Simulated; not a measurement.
Barrier of one jump, C in SiC

All numbers below come from an electronic-structure code, DFT PBE, scalar-relativistic, plane waves, PAW. (420 eV cutoff, 2×2×2 k-mesh, Gaussian smearing of 0.02 eV, no spin polarisation)

In a supercell of 32 host sites, interstitial C hops to an equivalent place, moving 1.01 Å between the relaxed ends. Climbing-image nudged elastic band at fixed cell with images 0 (start) to 6 (end), the path measured over all atoms, converged to 0.05 eV/Å; the order of the saddle wasn't checked, and the small cell leaves errors of about a tenth of an eV.

Command:

```bash
dft run input.yaml --threads 4 --pin off --max-ram 8192MiB --backend cpu --events-out ev --progress --plain --runs-dir out
```

Input:

```yaml
crystal:
  lattice:
    - [3.0919365181, -5.3553911431, 0.0]
    - [-6.1838730361, 0.0, 0.0]
    - [0.0, 0.0, -10.1485845747]
  atoms:
    - { symbol: Si, position: [0.1637633485, 0.3342122417, 0.2569938136] }
    - { symbol: Si, position: [0.1665957337, 0.3384086009, 0.7482726912] }
    - { symbol: Si, position: [0.6630103703, 0.331186337, 0.253053459] }
    - { symbol: Si, position: [0.7149658287, 0.3571894569, 0.7335599282] }
    - { symbol: Si, position: [0.1637905612, 0.8289036586, 0.2570063421] }
    - { symbol: Si, position: [0.1667411628, 0.8276353095, 0.7482055892] }
    - { symbol: Si, position: [0.6649910728, 0.8321663358, 0.2492193491] }
    - { symbol: Si, position: [0.6683010462, 0.8338195942, 0.7498339776] }
    - { symbol: Si, position: [0.3091460769, 0.1542601948, 0.0266063758] }
    - { symbol: Si, position: [0.3433053312, 0.171299366, 0.5094813183] }
    - { symbol: Si, position: [0.8271221801, 0.1664364455, 0.0013023105] }
    - { symbol: Si, position: [0.838351268, 0.1656570277, 0.4959807838] }
    - { symbol: Si, position: [0.3284679266, 0.6639335507, 0.0045719568] }
    - { symbol: Si, position: [0.3365133832, 0.6679005698, 0.5019555074] }
    - { symbol: Si, position: [0.8271287717, 0.6600823155, 0.001304024] }
    - { symbol: Si, position: [0.8383285382, 0.6719730734, 0.4959723297] }
    - { symbol: C, position: [0.1556961048, 0.3363191294, 0.0723952091] }
    - { symbol: C, position: [0.1667634146, 0.3343334631, 0.561558417] }
    - { symbol: C, position: [0.6536627243, 0.3265218131, 0.0629963486] }
    - { symbol: C, position: [0.689857035, 0.3445632897, 0.5505482532] }
    - { symbol: C, position: [0.155695234, 0.818766585, 0.0723997495] }
    - { symbol: C, position: [0.1667375996, 0.831692434, 0.5615051305] }
    - { symbol: C, position: [0.6632792463, 0.8313251857, 0.0610403048] }
    - { symbol: C, position: [0.6694645922, 0.8343770951, 0.5626660224] }
    - { symbol: C, position: [0.3311403799, 0.1652470313, 0.3167167266] }
    - { symbol: C, position: [0.3955815336, 0.1973288205, 0.7547886587] }
    - { symbol: C, position: [0.8299129598, 0.1623394153, 0.3109800959] }
    - { symbol: C, position: [0.8346378439, 0.1680109409, 0.8118744707] }
    - { symbol: C, position: [0.3346485385, 0.666981078, 0.3162598643] }
    - { symbol: C, position: [0.335487206, 0.6674018554, 0.8152771873] }
    - { symbol: C, position: [0.8299114444, 0.6668968878, 0.310975363] }
    - { symbol: C, position: [0.8347536123, 0.6660857565, 0.8118683538] }
    - { symbol: C, position: [0.2248249994, 0.1121816627, 0.8544546349] }
basis:
  ecutwfc: 420
  xc_grid: 2
kpoints:
  mp_grid: { grid: [2, 2, 2], shift: [0.0, 0.0, 0.0] }
hamiltonian:
  xc: pbe
scf:
  occupations: { method: gaussian, width: 0.02 }
output:
  forces: true
neb:
  images: 5
  f_tol: 0.05
  max_iterations: 70
  order_check: false
  final_atoms:
    - { symbol: Si, position: [0.168813663, 0.3318240333, 0.253053459] }
    - { symbol: Si, position: [0.1428105431, 0.3577763717, 0.7335599282] }
    - { symbol: Si, position: [0.6710963414, 0.3348869026, 0.2570063421] }
    - { symbol: Si, position: [0.6723646905, 0.3391058533, 0.7482055892] }
    - { symbol: Si, position: [0.1657877583, 0.8295511068, 0.2569938136] }
    - { symbol: Si, position: [0.1615913991, 0.8281871328, 0.7482726912] }
    - { symbol: Si, position: [0.6678336642, 0.8328247371, 0.2492193491] }
    - { symbol: Si, position: [0.6661804058, 0.8344814519, 0.7498339776] }
    - { symbol: Si, position: [0.3457398052, 0.1548858821, 0.0266063758] }
    - { symbol: Si, position: [0.328700634, 0.1720059652, 0.5094813183] }
    - { symbol: Si, position: [0.8399176845, 0.1670464561, 0.001304024] }
    - { symbol: Si, position: [0.8280269266, 0.1663554648, 0.4959723297] }
    - { symbol: Si, position: [0.3335635545, 0.6606857346, 0.0013023105] }
    - { symbol: Si, position: [0.3343429723, 0.6726942403, 0.4959807838] }
    - { symbol: Si, position: [0.8360664493, 0.6645343759, 0.0045719568] }
    - { symbol: Si, position: [0.8320994302, 0.6686128134, 0.5019555074] }
    - { symbol: C, position: [0.1734781869, 0.3271409111, 0.0629963486] }
    - { symbol: C, position: [0.1554367103, 0.3452937453, 0.5505482532] }
    - { symbol: C, position: [0.681233415, 0.336928649, 0.0723997495] }
    - { symbol: C, position: [0.668307566, 0.3350451657, 0.5615051305] }
    - { symbol: C, position: [0.1636808706, 0.8193769755, 0.0723952091] }
    - { symbol: C, position: [0.1656665369, 0.8324299515, 0.561558417] }
    - { symbol: C, position: [0.6686748143, 0.8319540606, 0.0610403048] }
    - { symbol: C, position: [0.6656229049, 0.8350874971, 0.5626660224] }
    - { symbol: C, position: [0.3347529687, 0.1658933485, 0.3167167266] }
    - { symbol: C, position: [0.3026711795, 0.1982527131, 0.7547886587] }
    - { symbol: C, position: [0.8331031122, 0.1630145566, 0.310975363] }
    - { symbol: C, position: [0.8339142435, 0.1686678558, 0.8118683538] }
    - { symbol: C, position: [0.3376605847, 0.6675735444, 0.3109800959] }
    - { symbol: C, position: [0.3319890591, 0.6666269029, 0.8118744707] }
    - { symbol: C, position: [0.833018922, 0.6676674604, 0.3162598643] }
    - { symbol: C, position: [0.8325981446, 0.6680853506, 0.8152771873] }
    - { symbol: C, position: [0.3878183373, 0.1126433367, 0.8544546349] }
```

Course of the band:

| iteration | largest band force (eV/Å) | climbing image | energies over image 0 (eV) |
| --- | --- | --- | --- |
| 1 | 21.800 | none | 0.000 0.653 2.084 2.767 2.083 0.653 0.000 |
| 2 | 3.024 | none | 0.000 0.177 0.385 0.329 0.382 0.177 0.000 |
| 3 | 1.972 | none | 0.000 0.104 0.160 0.097 0.156 0.105 0.000 |
| 4 | 1.275 | none | 0.000 0.073 -0.019 -0.115 -0.022 0.074 0.000 |
| 5 | 3.304 | none | 0.000 0.082 -0.071 -0.062 -0.073 0.083 0.000 |
| 6 | 0.838 | none | 0.000 0.054 -0.112 -0.238 -0.114 0.055 0.000 |
| 7 | 0.398 | 5 | 0.000 0.047 -0.123 -0.259 -0.125 0.048 0.000 |
| 8 | 0.373 | 5 | 0.000 0.043 -0.119 -0.262 -0.168 0.060 0.000 |
| 9 | 0.375 | 5 | 0.000 0.036 -0.091 -0.257 -0.206 0.074 0.000 |
| 10 | 0.196 | 5 | 0.000 0.036 -0.095 -0.262 -0.196 0.072 0.000 |
| 11 | 0.063 | 5 | 0.000 0.035 -0.090 -0.261 -0.203 0.075 0.000 |
| 12 | 0.035 | 5 | 0.000 0.035 -0.089 -0.261 -0.205 0.074 0.000 |

Final band:

```tsv
image	path (Å)	E − E(0) (eV)	C x (Å)	C y (Å)	C z (Å)	force on C (eV/Å)
0	0.00	0.000	0.001	-1.204	-8.672	0.01
1	0.27	0.035	0.093	-1.238	-8.669	0.10
2	0.54	-0.089	0.259	-1.347	-8.686	0.86
3	0.82	-0.261	0.391	-1.500	-8.699	0.14
4	1.09	-0.205	0.488	-1.692	-8.700	0.50
5	1.36	0.074	0.524	-1.898	-8.699	0.05
6	1.75	0.000	0.503	-2.077	-8.672	0.01
```

Barrier 0.07 eV. An image lies below the start, so the start isn't the lowest place along this path. The run took 3 min on 4 threads of Intel(R) Xeon(R) Platinum 8488C (Sapphire Rapids), on a shared host, peak memory 1.8 GiB.